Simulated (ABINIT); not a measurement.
## CaS (Oldhamite) in ABINIT: the effect of functional

Crystal: CaS (Oldhamite).

```xyz
2
Lattice="0.0000 2.8430 2.8430 2.8430 0.0000 2.8430 2.8430 2.8430 0.0000" Properties=species:S:1:pos:R:3 pbc="T T T"
Ca    0.0000    0.0000    0.0000
S     2.8430    2.8430    2.8430
```

Alike in all runs:

```yaml
Program: ABINIT 10.8.3 (patched build)
Task: single point
Potentials_or_basis: SPMS NC PBE v1.0
Cutoff: 490 eV
k_mesh: 6 × 6 × 6
Occupations: fixed
Spin: no spin polarisation
```

```csv
functional,gap on the mesh (eV),pressure (GPa)
PBE0,4.08,0.1
PBEsol,2.22,-1.7
PBE,?,?
HSE06,3.38,0.2
```

Problem. What does the run with functional PBE give?

Solution. gap on the mesh 2.34 eV; pressure 0.6 GPa.

Caveats: the potentials were made for another functional, which shifts forces and pressure (some runs); Libxc's HSE differs a little from that of other programs (some runs).

A k mesh can miss the band edges.

Wall-clock times with 2 atoms in the input: PBE single point, 1.4 s; PBEsol single point, 1.5 s; PBE0 single point, 17 min; HSE06 single point, 18 min. They ran on 8 MPI ranks of Arm Neoverse V1. This isn't a like-for-like benchmark. The hosts were shared with other jobs.
